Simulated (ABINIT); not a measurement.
Write the native input for ABINIT 10.8.3 (patched build) that does the following.

- Task: single point
- Functional: PBEsol
- Potentials or basis: PseudoDojo NC SR PBEsol v0.4.1 standard
- Cutoff: 1197 eV
- k mesh: 9 × 9 × 9
- Occupations: fermi-dirac, width 0.05 eV
- Spin: no spin polarisation

The system is TiRh.

```
Rh Ti
1.0
     3.11520    0.00000    0.00000
     0.00000    3.11520    0.00000
     0.00000    0.00000    3.11520
Rh Ti
1 1
Direct
  0.00000 0.00000 0.00000
  0.50000 0.50000 0.50000
```

The cell comes from a database or a generator and needn't be the stable form of this composition.

One way to write it, as run:

run.abi

```
# Pseudopotentials
pp_dirpath "./"
pseudos "Rh.upf, Ti.upf"

# Structure
acell 3*1.0
rprim
     5.8868786029     0.0000000000     0.0000000000
     0.0000000000     5.8868786029     0.0000000000
     0.0000000000     0.0000000000     5.8868786029
ntypat 2
znucl 45 22
natom 2
typat 1 2
xred
     0.0000000000     0.0000000000     0.0000000000
     0.5000000000     0.5000000000     0.5000000000

# Plane-wave basis
ecut 44.0

# k points
kptopt 1
ngkpt 9 9 9
nshiftk 1
shiftk 0.0 0.0 0.0

# Exchange and correlation
ixc -116133

# Bands and occupations
nband 19
occopt 3
tsmear 0.05 eV

# SCF cycle
nstep 100
tolvrs 1.0e-10

# Output
iomode 3
prtwf 0
prtden 0
prteig 0
prtebands 0
enunit 1
```

Potentials or basis: PseudoDojo NC SR PBEsol v0.4.1 standard.

Run with:

```sh
$ abinit run.abi > log 2>&1
```

Results of the run:

```yaml
Pressure: -7.9 GPa
Band_gap_on_the_k_mesh: none (metal or under the smearing width)
Valence_electrons_inside_the_program's_atomic_spheres: Rh 14.10; Ti 9.46
```

Run time: 80 s on 1 thread of Arm Neoverse V1, with other jobs on the host, peak memory 0.09 GiB.
